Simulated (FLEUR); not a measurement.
# TaRu (P4/mmm) in FLEUR: further runs

The runs below take TaRu through band structure, equation of state, with r2SCAN.

Everything below comes from runs of FLEUR MaX-R8.1 (later development tree). Logs are shortened: lines on timing, memory, paths and dates and some standing lists are left out, and cuts for length are marked.

## (1) Starting point

Symmetry: P4/mmm, No. 123, tetragonal system. Conventional cell: a = 3.053 Å, b = 3.053 Å, c = 3.389 Å, α = 90.00°, β = 90.00°, γ = 90.00°. Around Ta (site symmetry 4/mmm) lie 8 Ru at 2.74 Å and 4 Ta at 3.05 Å. Around Ru (site symmetry 4/mmm) lie 8 Ta at 2.74 Å and 4 Ru at 3.05 Å.

## (2) Band structure, r2SCAN

File inp.xml:

```xml
<?xml version="1.0" encoding="UTF-8" standalone="no"?>
<fleurInput fleurInputVersion="0.39">
   <comment>
      TaRu                                                                                                
   </comment>
   <calculationSetup>
      <cutoffs Kmax="4.19" Gmax="13.0" GmaxXC="13.0" numbands="0"/>
      <scfLoop itmax="80" minDistance="0.0001" maxIterBroyd="30" imix="Anderson" alpha="0.05" precondParam="0.0" spinf="2.0" sdNocoIR="T"/>
      <coreElectrons ctail="F" frcor="F" kcrel="0" coretail_lmax="0"/>
      <xcFunctional name="LibXC" relativisticCorrections="F">
         <LibXCName exchange="mgga_x_r2scan" correlation="mgga_c_r2scan"/>
         <AuxGGA exchange="117" correlation="130"/>
      </xcFunctional>
      <magnetism jspins="1"/>
      <soc l_soc="F" theta="0.0" phi="0.0" spav="F"/>
      <expertModes spex="0" secvar="F"/>
      <geometryOptimization l_f="F" forcealpha="1.0" forcemix="BFGS" epsdisp="0.00001" epsforce="0.00001"/>
      <ldaU l_linMix="F" mixParam="0.05" spinf="1.0"/>
   </calculationSetup>
   <cell>
      <bzIntegration valenceElectrons="43.0" mode="hist" fermiSmearingEnergy="0.00183747">
         <kPointListSelection listName="default-1"/>
         <!-- k-points included here -->
         <xi:include xmlns:xi="http://www.w3.org/2001/XInclude" href="kpts.xml"> </xi:include>
[... 35 lines left out ...]
            <stateOccupation state="(4d5/2)" spinUp="2.100000" spinDown="2.100000"/>
         </electronConfig>
         <energyParameters s="5" p="5" d="4" f="4"/>
         <lo type="SCLO" l="0" n="4" eDeriv="0"/>
         <lo type="SCLO" l="1" n="4" eDeriv="0"/>
         <lo type="SCLO" l="1" n="4" eDeriv="1"/>
         <lo type="SCLO" l="2" n="4" eDeriv="2"/>
         <lo type="SCLO" l="3" n="4" eDeriv="2"/>
      </species>
   </atomSpecies>
   <atomGroups>
      <atomGroup species="Tantalum (Ta)">
         <relPos label="                   1">1.000/2.000 1.000/2.000 1.000/2.000</relPos>
         <force calculate="T" relaxXYZ="TTT"/>
      </atomGroup>
      <atomGroup species="Ruthenium (Ru)">
         <relPos label="                   2">.0000000000 .0000000000 .0000000000</relPos>
         <force calculate="T" relaxXYZ="TTT"/>
      </atomGroup>
   </atomGroups>
   <output dos="F" band="F" slice="F">
      <checks vchk="F" cdinf="F"/>
      <bandDOS minEnergy="-.5*Htr" maxEnergy="0.5*Htr" sigma="0.015" storeEVData="T"/>
      <vacuumDOS vacdos="F" integ="F" star="F" nstars="0" locx1="0.0" locy1="0.0" locx2="0.0" locy2="0.0" nstm="0" tworkf="0.0"/>
      <unfoldingBand unfoldBand="F" supercellX="1" supercellY="1" supercellZ="1"/>
      <plotting iplot="0" polar="F">
         <plot TwoD="T" vec1="  1.0  0.0  0.0" vec2="  0.0  1.0  0.0" vec3="  0.0  0.0  1.0" zero="  0.0  0.0  0.0" file="plot"/>
      </plotting>
      <chargeDensitySlicing numkpt="0" minEigenval="0.0" maxEigenval="0.0" nnne="0" pallst="F"/>
      <specialOutput eonly="F"/>
      <moessbauerParams electricFieldGradient="T" isomerShift="T" coreHyperfine="T" valenceHyperfine="T"/>
      <magneticCircularDichroism mcd="F" energyLo="-10.0" energyUp="0.0"/>
   </output>
  <!-- We include the file relax.xml here to enable relaxations (see documentation) -->
  <xi:include xmlns:xi="http://www.w3.org/2001/XInclude" href="relax.xml"> <xi:fallback/> </xi:include>
</fleurInput>
```

File crystal.txt:

```
TaRu
&input cartesian=F /
3.0530000000  0.0000000000  0.0000000000
0.0000000000  3.0530000000  0.0000000000
0.0000000000  0.0000000000  3.3890000000
1.8897261246
1.0 1.0 1.0

2
73 0.5000000000  0.5000000000  0.5000000000
44 0.0000000000  0.0000000000  0.0000000000

&kpt div1=9 div2=9 div3=8 gamma=T /
```

File inp.xml (bands):

```
<?xml version="1.0" encoding="UTF-8" standalone="no"?>
<fleurInput fleurInputVersion="0.39">
   <comment>
      TaRu                                                                                                
   </comment>
   <calculationSetup>
      <cutoffs Kmax="4.19" Gmax="13.0" GmaxXC="13.0" numbands="0"/>
      <scfLoop itmax="80" minDistance="0.0001" maxIterBroyd="30" imix="Anderson" alpha="0.05" precondParam="0.0" spinf="2.0" sdNocoIR="T"/>
      <coreElectrons ctail="F" frcor="F" kcrel="0" coretail_lmax="0"/>
      <xcFunctional name="LibXC" relativisticCorrections="F">
         <LibXCName exchange="mgga_x_r2scan" correlation="mgga_c_r2scan"/>
         <AuxGGA exchange="117" correlation="130"/>
      </xcFunctional>
      <magnetism jspins="1"/>
      <soc l_soc="F" theta="0.0" phi="0.0" spav="F"/>
      <expertModes spex="0" secvar="F"/>
      <geometryOptimization l_f="F" forcealpha="1.0" forcemix="BFGS" epsdisp="0.00001" epsforce="0.00001"/>
      <ldaU l_linMix="F" mixParam="0.05" spinf="1.0"/>
   </calculationSetup>
   <cell>
      <bzIntegration valenceElectrons="43.0" mode="hist" fermiSmearingEnergy="0.00183747">
         <kPointListSelection listName="path-1"/>
         <!-- k-points included here -->
         <xi:include xmlns:xi="http://www.w3.org/2001/XInclude" href="kpts.xml"> </xi:include>
      </bzIntegration>
[... 35 lines left out ...]
         </electronConfig>
         <energyParameters s="5" p="5" d="4" f="4"/>
         <lo type="SCLO" l="0" n="4" eDeriv="0"/>
         <lo type="SCLO" l="1" n="4" eDeriv="0"/>
         <lo type="SCLO" l="1" n="4" eDeriv="1"/>
         <lo type="SCLO" l="2" n="4" eDeriv="2"/>
         <lo type="SCLO" l="3" n="4" eDeriv="2"/>
      </species>
   </atomSpecies>
   <atomGroups>
      <atomGroup species="Tantalum (Ta)">
         <relPos label="                   1">1.000/2.000 1.000/2.000 1.000/2.000</relPos>
         <force calculate="T" relaxXYZ="TTT"/>
      </atomGroup>
      <atomGroup species="Ruthenium (Ru)">
         <relPos label="                   2">.0000000000 .0000000000 .0000000000</relPos>
         <force calculate="T" relaxXYZ="TTT"/>
      </atomGroup>
   </atomGroups>
   <output dos="F" band="T" slice="F">
      <checks vchk="F" cdinf="F"/>
      <bandDOS minEnergy="-.5*Htr" maxEnergy="0.5*Htr" sigma="0.015" storeEVData="T"/>
      <vacuumDOS vacdos="F" integ="F" star="F" nstars="0" locx1="0.0" locy1="0.0" locx2="0.0" locy2="0.0" nstm="0" tworkf="0.0"/>
      <unfoldingBand unfoldBand="F" supercellX="1" supercellY="1" supercellZ="1"/>
      <plotting iplot="0" polar="F">
         <plot TwoD="T" vec1="  1.0  0.0  0.0" vec2="  0.0  1.0  0.0" vec3="  0.0  0.0  1.0" zero="  0.0  0.0  0.0" file="plot"/>
      </plotting>
      <chargeDensitySlicing numkpt="0" minEigenval="0.0" maxEigenval="0.0" nnne="0" pallst="F"/>
      <specialOutput eonly="F"/>
      <moessbauerParams electricFieldGradient="T" isomerShift="T" coreHyperfine="T" valenceHyperfine="T"/>
      <magneticCircularDichroism mcd="F" energyLo="-10.0" energyUp="0.0"/>
   </output>
  <!-- We include the file relax.xml here to enable relaxations (see documentation) -->
  <xi:include xmlns:xi="http://www.w3.org/2001/XInclude" href="relax.xml"> <xi:fallback/> </xi:include>
</fleurInput>
```

Potentials or basis: all-electron, FLAPW.

Command:

```console
$ inpgen -f crystal.txt -profile fastHighL
$ # inp.xml edited to the form shown
$ fleur_MPI
$ fleur_MPI   # second run, on inp.xml (bands)
```

Standard output:

```text
Welcome to FLEUR        (www.flapw.de)
      MaX-Release 8.1          (www.max-centre.eu)
 func_ids         498         497         498         497
 MetaGGA potential functional detected - V_tau will be computed
 Auxiliary Potential for radial basis: exchange=         117  correlation=         130
The functional 'Re-regularized SCAN exchange by Furness et al' is an exchange functional, it belongs to the 'MGGA' family and is defined in the reference(s):
[1] J. W. Furness, A. D. Kaplan, J. Ning, J. P. Perdew, and J. Sun.,  J. Phys. Chem. Lett. 11, 8208-8215 (2020)
[2] J. W. Furness, A. D. Kaplan, J. Ning, J. P. Perdew, and J. Sun.,  J. Phys. Chem. Lett. 11, 9248-9248 (2020)
The functional 'Re-regularized SCAN correlation by Furness et al' is a correlation functional, it belongs to the 'MGGA' family and is defined in the reference(s):
[1] J. W. Furness, A. D. Kaplan, J. Ning, J. P. Perdew, and J. Sun.,  J. Phys. Chem. Lett. 11, 8208-8215 (2020)
[2] J. W. Furness, A. D. Kaplan, J. Ning, J. P. Perdew, and J. Sun.,  J. Phys. Chem. Lett. 11, 9248-9248 (2020)
 Using same functional for VXC and EXC

 ========== k-point set info ==========
 Selected k-point list: default-1
 k-point list type: mesh
 9 x 9 x 8
 Number of k points: 75

 ------------Calculation Setup---------------------------
 Number of MPI-tasks      :            1
 Number of PE/node        :            1
 Number of OMP-threads    :            1
 Most efficient MPI parallelization for:
           1           3           5          15          25          75
 Additional eigenvalue parallelization possible
 Number of basis functions:          348
 Approximate size of matrices (H+S) per k-point:         0.002 GB
 --------------------------------------------------------
The functional 'Hammer, Hansen, and Norskov' is an exchange functional, it belongs to the 'GGA' family and is defined in the reference(s):
[1] B. Hammer, L. B. Hansen, and J. K. Nørskov.,  Phys. Rev. B 59, 7413 (1999)
The functional 'Perdew, Burke & Ernzerhof' is a correlation functional, it belongs to the 'GGA' family and is defined in the reference(s):
[1] J. P. Perdew, K. Burke, and M. Ernzerhof.,  Phys. Rev. Lett. 77, 3865 (1996)
[2] J. P. Perdew, K. Burke, and M. Ernzerhof.,  Phys. Rev. Lett. 78, 1396 (1997)
 Using same functional for VXC and EXC
 Using auxiliary GGA potential for the first iteration of MetaGGA calculation.
 Reset of history
 Reset of history
 Iteration:     1   Distance:      48.87299238 me/bohr^3
The functional 'Hammer, Hansen, and Norskov' is an exchange functional, it belongs to the 'GGA' family and is defined in the reference(s):
[1] B. Hammer, L. B. Hansen, and J. K. Nørskov.,  Phys. Rev. B 59, 7413 (1999)
The functional 'Perdew, Burke & Ernzerhof' is a correlation functional, it belongs to the 'GGA' family and is defined in the reference(s):
[1] J. P. Perdew, K. Burke, and M. Ernzerhof.,  Phys. Rev. Lett. 77, 3865 (1996)
[2] J. P. Perdew, K. Burke, and M. Ernzerhof.,  Phys. Rev. Lett. 78, 1396 (1997)
 Using same functional for VXC and EXC
 Iteration:     2   Distance:      45.53700004 me/bohr^3
The functional 'Hammer, Hansen, and Norskov' is an exchange functional, it belongs to the 'GGA' family and is defined in the reference(s):
[1] B. Hammer, L. B. Hansen, and J. K. Nørskov.,  Phys. Rev. B 59, 7413 (1999)
The functional 'Perdew, Burke & Ernzerhof' is a correlation functional, it belongs to the 'GGA' family and is defined in the reference(s):
[1] J. P. Perdew, K. Burke, and M. Ernzerhof.,  Phys. Rev. Lett. 77, 3865 (1996)
[2] J. P. Perdew, K. Burke, and M. Ernzerhof.,  Phys. Rev. Lett. 78, 1396 (1997)
 Using same functional for VXC and EXC
 Iteration:     3   Distance:      42.96135254 me/bohr^3
The functional 'Hammer, Hansen, and Norskov' is an exchange functional, it belongs to the 'GGA' family and is defined in the reference(s):
[1] B. Hammer, L. B. Hansen, and J. K. Nørskov.,  Phys. Rev. B 59, 7413 (1999)
The functional 'Perdew, Burke & Ernzerhof' is a correlation functional, it belongs to the 'GGA' family and is defined in the reference(s):
[1] J. P. Perdew, K. Burke, and M. Ernzerhof.,  Phys. Rev. Lett. 77, 3865 (1996)
[2] J. P. Perdew, K. Burke, and M. Ernzerhof.,  Phys. Rev. Lett. 78, 1396 (1997)
 Using same functional for VXC and EXC
 Iteration:     4   Distance:      20.20077258 me/bohr^3
The functional 'Hammer, Hansen, and Norskov' is an exchange functional, it belongs to the 'GGA' family and is defined in the reference(s):
[1] B. Hammer, L. B. Hansen, and J. K. Nørskov.,  Phys. Rev. B 59, 7413 (1999)
The functional 'Perdew, Burke & Ernzerhof' is a correlation functional, it belongs to the 'GGA' family and is defined in the reference(s):
[1] J. P. Perdew, K. Burke, and M. Ernzerhof.,  Phys. Rev. Lett. 77, 3865 (1996)
[2] J. P. Perdew, K. Burke, and M. Ernzerhof.,  Phys. Rev. Lett. 78, 1396 (1997)
 Using same functional for VXC and EXC
 Iteration:     5   Distance:       5.16699273 me/bohr^3
The functional 'Hammer, Hansen, and Norskov' is an exchange functional, it belongs to the 'GGA' family and is defined in the reference(s):
[1] B. Hammer, L. B. Hansen, and J. K. Nørskov.,  Phys. Rev. B 59, 7413 (1999)
The functional 'Perdew, Burke & Ernzerhof' is a correlation functional, it belongs to the 'GGA' family and is defined in the reference(s):
[1] J. P. Perdew, K. Burke, and M. Ernzerhof.,  Phys. Rev. Lett. 77, 3865 (1996)
[2] J. P. Perdew, K. Burke, and M. Ernzerhof.,  Phys. Rev. Lett. 78, 1396 (1997)
 Using same functional for VXC and EXC
 Iteration:     6   Distance:       4.03711629 me/bohr^3
The functional 'Hammer, Hansen, and Norskov' is an exchange functional, it belongs to the 'GGA' family and is defined in the reference(s):
[1] B. Hammer, L. B. Hansen, and J. K. Nørskov.,  Phys. Rev. B 59, 7413 (1999)
The functional 'Perdew, Burke & Ernzerhof' is a correlation functional, it belongs to the 'GGA' family and is defined in the reference(s):
[1] J. P. Perdew, K. Burke, and M. Ernzerhof.,  Phys. Rev. Lett. 77, 3865 (1996)
[2] J. P. Perdew, K. Burke, and M. Ernzerhof.,  Phys. Rev. Lett. 78, 1396 (1997)
 Using same functional for VXC and EXC
[... 47 lines left out ...]
[2] J. P. Perdew, K. Burke, and M. Ernzerhof.,  Phys. Rev. Lett. 78, 1396 (1997)
 Using same functional for VXC and EXC
 Iteration:    14   Distance:       0.00376094 me/bohr^3
The functional 'Hammer, Hansen, and Norskov' is an exchange functional, it belongs to the 'GGA' family and is defined in the reference(s):
[1] B. Hammer, L. B. Hansen, and J. K. Nørskov.,  Phys. Rev. B 59, 7413 (1999)
The functional 'Perdew, Burke & Ernzerhof' is a correlation functional, it belongs to the 'GGA' family and is defined in the reference(s):
[1] J. P. Perdew, K. Burke, and M. Ernzerhof.,  Phys. Rev. Lett. 77, 3865 (1996)
[2] J. P. Perdew, K. Burke, and M. Ernzerhof.,  Phys. Rev. Lett. 78, 1396 (1997)
 Using same functional for VXC and EXC
 Iteration:    15   Distance:       0.00160785 me/bohr^3
The functional 'Hammer, Hansen, and Norskov' is an exchange functional, it belongs to the 'GGA' family and is defined in the reference(s):
[1] B. Hammer, L. B. Hansen, and J. K. Nørskov.,  Phys. Rev. B 59, 7413 (1999)
The functional 'Perdew, Burke & Ernzerhof' is a correlation functional, it belongs to the 'GGA' family and is defined in the reference(s):
[1] J. P. Perdew, K. Burke, and M. Ernzerhof.,  Phys. Rev. Lett. 77, 3865 (1996)
[2] J. P. Perdew, K. Burke, and M. Ernzerhof.,  Phys. Rev. Lett. 78, 1396 (1997)
 Using same functional for VXC and EXC
 Iteration:    16   Distance:       0.00059875 me/bohr^3
The functional 'Hammer, Hansen, and Norskov' is an exchange functional, it belongs to the 'GGA' family and is defined in the reference(s):
[1] B. Hammer, L. B. Hansen, and J. K. Nørskov.,  Phys. Rev. B 59, 7413 (1999)
The functional 'Perdew, Burke & Ernzerhof' is a correlation functional, it belongs to the 'GGA' family and is defined in the reference(s):
[1] J. P. Perdew, K. Burke, and M. Ernzerhof.,  Phys. Rev. Lett. 77, 3865 (1996)
[2] J. P. Perdew, K. Burke, and M. Ernzerhof.,  Phys. Rev. Lett. 78, 1396 (1997)
 Using same functional for VXC and EXC
 Iteration:    17   Distance:       0.00026714 me/bohr^3
The functional 'Hammer, Hansen, and Norskov' is an exchange functional, it belongs to the 'GGA' family and is defined in the reference(s):
[1] B. Hammer, L. B. Hansen, and J. K. Nørskov.,  Phys. Rev. B 59, 7413 (1999)
The functional 'Perdew, Burke & Ernzerhof' is a correlation functional, it belongs to the 'GGA' family and is defined in the reference(s):
[1] J. P. Perdew, K. Burke, and M. Ernzerhof.,  Phys. Rev. Lett. 77, 3865 (1996)
[2] J. P. Perdew, K. Burke, and M. Ernzerhof.,  Phys. Rev. Lett. 78, 1396 (1997)
 Using same functional for VXC and EXC
 Iteration:    18   Distance:       0.00006726 me/bohr^3

 ********************************************************************
 Run finished successfully
 Stop message:
   all done
 ********************************************************************
```

Wall time 76 s (1 thread of Arm Neoverse V2, shared host); peak memory 0.1 GiB.

Results:

* Free energy: -548496.8355 eV
* Band gap along the path: none (metal or under the smearing width)
* Valence electrons inside the program's atomic spheres: Ta 24.64; Ru 14.26 (radii Ta 2.46, Ru 2.34 bohr)

Levels at the corners of the path, in eV from the Fermi level:
```csv
point,band 20,band 21,band 22,band 23,band 24,band 25
Γ,-2.58,-1.70,0.49,1.89,4.48,4.52
X,-2.25,-2.13,-1.41,-0.75,0.52,1.74
M,0.31,1.19,1.19,1.20,3.07,4.72
Γ,-2.58,-1.70,0.49,1.89,4.48,4.52
Z,-2.06,-2.06,-1.04,-0.01,0.80,0.80
R,-0.90,0.33,0.41,0.61,1.12,4.43
A,-2.77,-2.77,-0.38,0.35,4.01,5.32
Z,-2.06,-2.06,-1.04,-0.01,0.80,0.80
X,-2.25,-2.13,-1.41,-0.75,0.52,1.74
R,-0.90,0.33,0.41,0.61,1.12,4.43
M,0.31,1.19,1.19,1.20,3.07,4.72
A,-2.77,-2.77,-0.38,0.35,4.01,5.32
```

Core levels (eV from the Fermi level):
```tsv
atom	levels
1 Ta	1s1/2 -67277.8, 2s1/2 -11547.6, 2p1/2 -11033.6, 2p3/2 -9763.4, 3s1/2 -2641.8, 3p1/2 -2413.8, 3p3/2 -2140.3, 4s1/2 -535.0, 3d3/2 -1756.4, 3d5/2 -1696.9, 4p1/2 -441.1, 4p3/2 -378.1, 4d3/2 -224.1, 4d5/2 -212.5
2 Ru	1s1/2 -21924.5, 2s1/2 -3149.1, 2p1/2 -2909.1, 2p3/2 -2778.2, 3s1/2 -552.1, 3p1/2 -459.1, 3p3/2 -436.8, 3d3/2 -272.4, 3d5/2 -268.0
```

Caveat: the meta-GGA is that of a development version, with a GGA for the radial functions and cores and without core tails; spin-orbit coupling is left out, which moves the levels of the heavy elements.

[end of part 1 of 2]
